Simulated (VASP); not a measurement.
ZrGe2S: single point with PBE

The system is ZrGe2S, a slab with vacuum.

```xyz
8
Lattice="3.6260 0.0000 0.0000 0.0000 3.6260 0.0000 0.0000 0.0000 23.0190" Properties=species:S:1:pos:R:3 pbc="T T T"
Ge    0.0000    0.0000    7.5000
Ge    1.8130    1.8130    7.5000
Ge    0.0000    0.0000   15.5190
Ge    1.8130    1.8130   15.5190
Zr    0.0000    1.8130    9.7132
Zr    1.8130    0.0000   13.3058
S     1.8130    0.0000   10.5312
S     0.0000    1.8130   12.4878
```

```yaml
Program: VASP 6.6.1
Task: single point
Functional: PBE
Potentials_or_basis: VASP PAW PBE potentials, release 54 (Ge, Zr_sv, S)
Cutoff: 900 eV
k_mesh: 5 × 5 × 1
Occupations: fermi-dirac, width 0.05 eV
Spin: no spin polarisation
Dipole_correction: yes
Further_INCAR_settings: ALGO = Normal; EDIFF = 1e-07
```

```
Largest force          : 1.388 eV/Å
Band gap on the k mesh : none (metal or under the smearing width)
```

Forces in eV/Å, atoms in the order of the input:
```
Ge   0.000  0.000 -0.534
Ge   0.000  0.000 -0.534
Ge   0.000  0.000  0.534
Ge   0.000  0.000  0.534
Zr   0.000  0.000  1.388
Zr   0.000  0.000 -1.388
S    0.000  0.000 -0.012
S    0.000  0.000  0.012
```

Levels at points of the mesh, in eV from the Fermi level:
```tsv
k point	band 24	band 25	band 26	band 27	band 28	band 29
(0.00, 0.00, 0.00)	-1.59	-1.59	-1.05	-0.20	0.11	1.49
```

It took 3.1 min on 1 thread of Intel(R) Xeon(R) 6975P-C (Granite Rapids) (shared host), peak memory 0.7 GiB.
